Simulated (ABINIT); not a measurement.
MnI2, 3 atoms in the cell. The structure is trigonal, space group P-3m1 (No. 164). Conventional cell: a = 4.160 Å, b = 4.160 Å, c = 6.820 Å, α = 90.00°, β = 90.00°, γ = 120.00°. I (site symmetry 3m) is surrounded by 3 Mn at 2.95 Å. Mn (site symmetry -3m) is surrounded by 6 I at 2.95 Å. 

```yaml
Program: ABINIT 10.8.3 (patched build)
Task: equation of state
Functional: PBEsol
Potentials_or_basis: JTH PAW PBE v2.0
Cutoff: 707 eV
k_mesh: 7 × 7 × 4
Occupations: fermi-dirac, width 0.05 eV
Spin: collinear spin, ferromagnetic start
Starting_moments: "[0.0, 0.0, 4.0] μB"
Fine-grid_cutoff: 1306.15 eV
```

Potentials or basis: JTH PAW PBE v2.0.

Launch:

```bash
$ mpirun --bind-to none -np 4 abinit run.abi > log 2>&1
```

Hardware: 4 MPI ranks on Intel(R) Xeon(R) 6975P-C (Granite Rapids), with other jobs on the host.

Q: Estimate the wall time of this run.

A: Wall time 31 min on 4 MPI ranks on Intel(R) Xeon(R) 6975P-C (Granite Rapids), on a shared host, peak memory 1 GiB a rank. Counts: scf iterations 700, mpi ranks 4, k points 28, bands 20, plane waves 4133.
